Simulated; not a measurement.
The system is ThPb3.

```
CELL_PARAMETERS angstrom
4.85500 0.00000 0.00000
0.00000 4.85500 0.00000
0.00000 0.00000 4.85500
ATOMIC_POSITIONS crystal
Th 0.00000 0.00000 0.00000
Pb 0.50000 0.50000 0.00000
Pb 0.50000 0.00000 0.50000
Pb 0.00000 0.50000 0.50000
```

Base run:

* Program: an electronic-structure code
* Functional: PBEsol
* Potentials or basis: all-electron LAPW, scalar-relativistic
* Cutoff: 162 eV
* Density cutoff: 649 eV
* Basis error allowed: 0.001 eV/atom
* k mesh: 6 × 6 × 6
* Occupations: fermi-dirac, width 0.05 eV
* Spin: no spin polarisation

Its results: pressure -0.9 GPa.

**Question.** The run is repeated on the same cell with these changes: functional from PBEsol to LDA; basis error allowed from 0.001 eV/atom to 0.002 eV/atom. What comes out?

**Answer.** Pressure -2.6 GPa.

Not every run made on this cell is shown here.

Time and hardware: of two timed runs behind this (inputs of 4 atoms), the shorter took 9.9 s of wall time and the longer 18 s, on 4 threads of Arm Neoverse V2 or Intel Xeon Platinum 8375C (Ice Lake). The hosts were shared with other jobs. The program was a development build.
